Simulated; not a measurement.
**BaSrO₂: ab initio molecular dynamics**

Method: DFT PBE, scalar-relativistic, plane waves, PAW. The runs took a 420 eV cutoff, a shifted (0.5, 0.5, 0.5 steps) 2×2×2 mesh and Fermi–Dirac smearing (0.22 eV). The mesh is coarse. Spin–orbit coupling is left out, which matters for the heavy elements here. No spin polarisation.

16 atoms, starting at 1.10 times the perfect crystal's volume (space group R-3m, the cell as given, not relaxed at this level); Langevin thermostat and barostat at 2600 K (friction 0.005 fs⁻¹), target pressure 0 GPa; 36 steps of 4 fs. The run is short and not equilibrated. The steps keep the starting cell's plane waves. The time step is on the long side.

First frame:

```yaml
crystal:
  lattice:
    - [-7.88902, 0.00000, 0.00000]
    - [-3.94451, 6.83209, 0.00000]
    - [-3.94451, 2.27736, -6.45896]
  atoms:
    - { symbol: Ba, position: [0.50000, 0.00000, 0.00000] }
    - { symbol: Ba, position: [0.50000, 0.50000, 0.00000] }
    - { symbol: Ba, position: [0.00000, 0.00000, 0.00000] }
    - { symbol: Ba, position: [0.00000, 0.50000, 0.00000] }
    - { symbol: Sr, position: [0.00000, 0.50000, 0.50000] }
    - { symbol: Sr, position: [0.00000, 0.00000, 0.50000] }
    - { symbol: Sr, position: [0.50000, 0.50000, 0.50000] }
    - { symbol: Sr, position: [0.50000, 0.00000, 0.50000] }
    - { symbol: O, position: [0.25550, 0.75550, 0.73350] }
    - { symbol: O, position: [0.25550, 0.25550, 0.73350] }
    - { symbol: O, position: [0.75550, 0.75550, 0.73350] }
    - { symbol: O, position: [0.75550, 0.25550, 0.73350] }
    - { symbol: O, position: [0.74450, 0.24450, 0.26650] }
    - { symbol: O, position: [0.74450, 0.74450, 0.26650] }
    - { symbol: O, position: [0.24450, 0.24450, 0.26650] }
    - { symbol: O, position: [0.24450, 0.74450, 0.26650] }
```

```
Mean temperature over the second half                                                                                                                                                                                                                                                    : 1409 K
Mean pressure over the second half (kinetic part included)                                                                                                                                                                                                                               : -0.4 GPa
Mean potential energy above the perfect crystal (as given, at volume ratio 1; besides heat the difference comes from the volume, 10 % larger, and the crystal's own forces of up to 0.12 eV/Å and pressure of -1.0 GPa; its own run had another smearing, without effect beside its gap) : 272 meV/atom
Mean volume over the second half                                                                                                                                                                                                                                                         : 21.75 Å³/atom
Mean-square drift of Ba from first to last step (mean shift of all atoms removed)                                                                                                                                                                                                        : 0.25 Å²
Mean-square drift of O from first to last step (mean shift of all atoms removed)                                                                                                                                                                                                         : 0.27 Å²
Mean-square drift of Sr from first to last step (mean shift of all atoms removed)                                                                                                                                                                                                        : 0.13 Å²
```

Pair distribution functions g(r), second half of the run, up to half the cell's height:

| r (Å) | Ba-O | O-O | O-Sr |
| --- | --- | --- | --- |
| 2.05 | 0.0 | 0.0 | 0.0 |
| 2.15 | 0.6 | 0.0 | 0.2 |
| 2.25 | 1.0 | 0.0 | 2.0 |
| 2.35 | 0.9 | 0.0 | 2.6 |
| 2.45 | 1.7 | 0.0 | 4.5 |
| 2.55 | 2.0 | 0.0 | 6.3 |
| 2.65 | 2.5 | 0.0 | 2.7 |
| 2.75 | 4.8 | 0.0 | 1.4 |
| 2.85 | 3.8 | 0.0 | 1.2 |
| 2.95 | 2.9 | 0.0 | 1.3 |
| 3.05 | 2.1 | 0.4 | 1.1 |
| 3.15 | 1.6 | 0.5 | 0.6 |

Along the run (potential energy from its first value; pressure with the kinetic part):

| t (fs) | T (K) | ΔE_pot (meV/atom) | P (GPa) |
| --- | --- | --- | --- |
| 0.0 | 2438 | 0.0 | -4.9 |
| 4.0 | 2342 | 4.4 | -4.9 |
| 8.0 | 2184 | 16.5 | -4.6 |
| 12.0 | 2083 | 34.8 | -4.1 |
| 16.0 | 2098 | 59.6 | -3.3 |
| 20.0 | 1758 | 88.7 | -2.5 |
| 24.0 | 1579 | 116.8 | -1.7 |
| 28.0 | 1376 | 141.0 | -1.0 |
| 32.0 | 1284 | 162.2 | -0.3 |
| 36.0 | 1228 | 179.6 | 0.2 |
| 40.0 | 1125 | 188.9 | 0.5 |
| 44.0 | 1174 | 192.0 | 0.7 |
| 48.0 | 1189 | 192.6 | 0.8 |
| 52.0 | 1277 | 190.6 | 0.7 |
| 56.0 | 1380 | 187.9 | 0.6 |
| 60.0 | 1478 | 186.1 | 0.4 |
| 64.0 | 1404 | 184.6 | 0.1 |
| 68.0 | 1649 | 182.7 | -0.1 |
| 72.0 | 1574 | 183.9 | -0.4 |
| 76.0 | 1556 | 189.4 | -0.5 |
| 80.0 | 1478 | 199.0 | -0.7 |
| 84.0 | 1257 | 209.0 | -0.9 |
| 88.0 | 1163 | 218.0 | -0.9 |
| 92.0 | 1224 | 227.6 | -0.8 |
| 96.0 | 1192 | 235.9 | -0.6 |
| 100.0 | 1146 | 240.9 | -0.5 |
| 104.0 | 1137 | 243.0 | -0.5 |
| 108.0 | 1455 | 242.9 | -0.3 |
| 112.0 | 1491 | 241.4 | -0.2 |
| 116.0 | 1384 | 241.1 | -0.2 |
| 120.0 | 1490 | 239.6 | -0.1 |
| 124.0 | 1616 | 234.5 | 0.0 |
| 128.0 | 1580 | 228.6 | 0.0 |
| 132.0 | 1508 | 224.0 | -0.1 |
| 136.0 | 1330 | 219.8 | -0.2 |
| 140.0 | 1514 | 211.3 | -0.1 |
| 144.0 | 1682 | 196.7 | -0.1 |

Cost: 1 run of about 18 core-minutes (earlier runs that led there not counted), on Arm Neoverse N1 (shared hosts).